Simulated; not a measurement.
# All-electron card of GdTl

```xyz
2
Lattice="3.8136 0.0000 0.0000 0.0000 3.8136 0.0000 0.0000 0.0000 3.8136" Properties=species:S:1:pos:R:3 pbc="T T T"
Gd    0.0000    0.0000    0.0000
Tl    1.9068    1.9068    1.9068
```

Atoms are numbered in the order listed.

The cell is the one relaxed in the Materials Project (mp-19966), not relaxed further here; entries there can be hypothetical.

Semilocal functionals without a Hubbard term describe localised f shells poorly; where the shell is localised, the real material differs.

The magnetic state is the one reached from the start moments; no search over orders was made, so it needn't be the ground state.

No spin–orbit coupling, which matters for the heavy atoms here.

Levels of theory: DFT, LDA, all-electron LAPW, scalar-relativistic; DFT, LDA, PAW with the program's default frozen-core files, scalar-relativistic.

For LAPW: a Γ-centred 10×10×10 k mesh, Fermi–Dirac smearing of 0.05 eV, basis error target 0.5 meV/atom, spin-polarised from start moments Gd1 7 μB. PAW takes a cutoff of 420 eV at this cell (files made with PBE, cores remade for this functional). The runs share mesh, smearing and spin set-up. Values come from LAPW unless marked.

```yaml
Band_gap: "none: bands cross the Fermi level, a metal"
Pressure_at_this_cell: -37.3 kbar
Moments_in_the_spheres: Gd1 7.08, Tl2 0.00 μB
Density_of_states_at_the_Fermi_level_0.2_eV_bin: 1.44 states/eV per cell
Volume_per_atom: 27.73 Å³
```

Question: Give the computed value. Bader charges (from the PAW run).

Answer: Gd1 +1.13, Tl2 -1.13 e.

Question: Give the computed value. Moment of the cell.

Answer: 7.19 μB.

Question: Predict this quantity. Löwdin charges (with 0.02 e of the cell spilling out of the atomic basis, so their sizes and signs hang on that basis).

Answer: Gd1 0.51, Tl2 -0.49 e.

Timing: of two timed runs behind this (inputs of 2 atoms), the shorter took 29 s of wall time and the longer 1.9 min, on one thread of Arm Neoverse V1. Launch command: `dft run input.yaml --threads 1 --pin off --max-ram 3072MiB --backend cpu --events-out ev --progress --plain --runs-dir out`. The hosts were shared, so the times are rough. The program was a development build.
